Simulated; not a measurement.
Band alignment of van der Waals layers

Plane-wave DFT, PBE (D3 dispersion in the geometry where needed), scalar-relativistic PAW potentials, cutoff 420 eV, no spin-orbit coupling; no spin polarisation. Each layer was relaxed alone in vacuum; layers built from a prototype may never have been made or may have a lower form. Levels count down from the vacuum level.

| layer | valence top (eV) | conduction bottom (eV) |
| --- | --- | --- |
| HfS₃ (Pmmn as a slab) | 5.90 | 4.84 |
| SnS₂ (P-3m1 as a slab) | 6.77 | 5.19 |
| ZrS₂ (P-3m1 as a slab) | 6.40 | 5.30 |
| NiO₂ (P-3m1 as a slab) | 8.11 | 6.79 |

Question: Line the vacuum levels up. What type is each pair, where do electrons and holes collect, and what gap is left across the pair?

Answer:
| pair | type | electrons | holes | highest valence top to lowest conduction bottom (eV) |
| --- | --- | --- | --- | --- |
| HfS₃ / SnS₂ | II (staggered) | SnS₂ | HfS₃ | 0.71 |
| HfS₃ / ZrS₂ | II (staggered) | ZrS₂ | HfS₃ | 0.60 |
| HfS₃ / NiO₂ | III (broken) | NiO₂ | HfS₃ | -0.89 |
| SnS₂ / ZrS₂ | I (straddling) | ZrS₂ | ZrS₂ | 1.10 |
| SnS₂ / NiO₂ | III (broken), close call | NiO₂ | SnS₂ | -0.02 |
| ZrS₂ / NiO₂ | III (broken) | NiO₂ | ZrS₂ | -0.39 |

Electrons fall to the conduction band that lies deepest under vacuum, holes rise to the shallowest valence band. Type II parts the carriers (detectors, tunnel transistors once the gap left is small), type I gathers them (emitters), and in type III charge moves over until a dipole builds up, so the rule fails there. It holds best for weak coupling; no stack was computed, and quasiparticle corrections widen the gap of a free layer by about 1 eV or more. That can turn type III into II. A close call has an offset or a gap across the pair under 0.1 eV in size, or puts a carrier in the layer whose edges move out most (as a rule the one with the wider gap) by a margin that the corrections can undo; such pairs can change type.

Spin-orbit coupling, left out, can lift the valence top by a tenth of an eV or more in selenides, tellurides and layers of other heavy elements.

Cost: about 5 core-minutes for the runs cited, on Intel Xeon 6975P-C (Granite Rapids) (shared hosts).